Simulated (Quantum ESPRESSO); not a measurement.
# CaMn2P2 under changes of volume

One of the cells (16.913 Å³/atom); the others are scaled copies at fixed shape and fractional positions:

```
Mn Ca P
1.0
     3.79455    0.00000    0.00000
    -1.89728    3.28618    0.00000
     0.00000    0.00000    6.78174
Mn Ca P
2 1 2
Direct
  0.66667 0.33333 0.38335
  0.33333 0.66667 0.61665
  0.00000 0.00000 0.00000
  0.33333 0.66667 0.28199
  0.66667 0.33333 0.71801
```

The cell is a database's computed one.

| Quantity | Value |
| --- | --- |
| Program | Quantum ESPRESSO 7.5 |
| Functional | PBE |
| Potentials or basis | SG15 PBE 1.2 |
| Cutoff | 952 eV |
| Density cutoff | 3810 eV |
| k mesh | 8 × 8 × 4 |
| Occupations | fermi-dirac, width 0.05 eV |
| Spin | collinear spin, ferromagnetic start |
| Starting moments | [4.0, 4.0, 0.0, 0.0, 0.0] μB |

```csv
volume (Å³/atom),energy over the lowest point (meV/atom),pressure (GPa),moment (μB per cell),largest force (eV/Å)
15.898,?,?,?,?
16.237,12.78,4.9,3.85,0.372
16.575,4.50,2.8,4.04,0.280
16.913,0.38,1.0,4.23,0.189
17.251,0.00,-0.7,4.40,0.101
17.590,3.07,-2.2,4.56,0.043
17.928,9.17,-3.5,4.75,0.050
```

Q: What does the run at 15.898 Å³/atom give?

A: Energy over the lowest point 25.69 meV/atom; pressure 7.4 GPa; moment 3.67 μB per cell; largest force 0.479 eV/Å.

Worked out: A Birch-Murnaghan fit of order 3 (a polynomial in V^(-2/3)) to the other rows has its minimum at 17.12 Å³/atom with B0 = V·E''(V) = 85 GPa and B' = 4.1 at fixed shape and positions, which overstates the stiffness. It gives 25.72 meV/atom at 15.898 Å³/atom, against the run's 25.69, and -dE/dV = 7.3 GPa, against 7.4. A straight line through the other rows of the moment, of slope 0.526 μB per Å³/atom, extrapolates to 3.68 μB, against the run's 3.67.

Energies are extrapolated to zero smearing.

Caveats: only a ferromagnetic start was run, and an antiferromagnetic order may lie lower in energy.

Time and hardware: 7 timed runs behind this (PBE single point; inputs of 5 atoms) needed 2.9 to 3.2 min of wall time each (median 3 min), on 2 MPI ranks of Arm Neoverse V2. Launch command: `OMP_NUM_THREADS=1 mpirun -n 2 pw.x -nk 2 -in pw.in > pw.out`. The hosts were shared, so the times are rough.
